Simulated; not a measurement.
**InP: strain energy, fitted**

InP, P6_3mc, a = 4.207 Å, c = 6.902 Å. This isn't the usual stable structure of the compound. The program: PBE, PAW, 420 eV, Γ-centred 12×12×6 mesh on 4 atoms, Gaussian smearing 0.02 eV; no spin polarisation. Series: equal strain along all axes, cell held, atoms relaxed; x is the strain in per cent. y is the free energy over the unstrained cell, V0 = 26.454 Å³/atom.

```tsv
x (%)	y (meV/atom)
-4.5	?
-3.0	44.20
-1.5	10.41
0.0	0.00
1.5	9.42
3.0	35.57
4.5	75.59
```

Fit y = c2 x² + c3 x³ to the other rows, turn c2 into a modulus, and predict the missing energy.

Least squares on the rows shown. y = 4.4357 x² − 0.15672 x³. In eV per unit strain² c2 is 44.36; the stiffness is B for this strain (E = 9/2 B V0 ε², shape held): 2 × 44.36 × 160.2 / (9 × 26.454) = 60 GPa. At x = -4.5 the fit asked for gives 104.10 meV/atom. The run gave 105.35 meV/atom, so the fit is 1.25 meV/atom too low, 1.2 % of the span of the series, against an rms of 0.08 meV/atom on the fitted rows. The row lies outside the fitted range. With a term in x⁴ added, a fit to the same known rows predicts 104.72 meV/atom, which recovers part of the miss; the known rows don't hold the rest.

Run times: 13 of the runs behind this (inputs of 4 atoms) needed 14 to 37 s of wall time each (median 26 s), on one thread of Intel Xeon Platinum 8488C (Sapphire Rapids). For example: PBE single point, 14 s; PBE relaxation (6 runs), 26 to 37 s each. The times give a sense of scale, and aren't a controlled comparison. The hosts were shared, and the program was a development build.
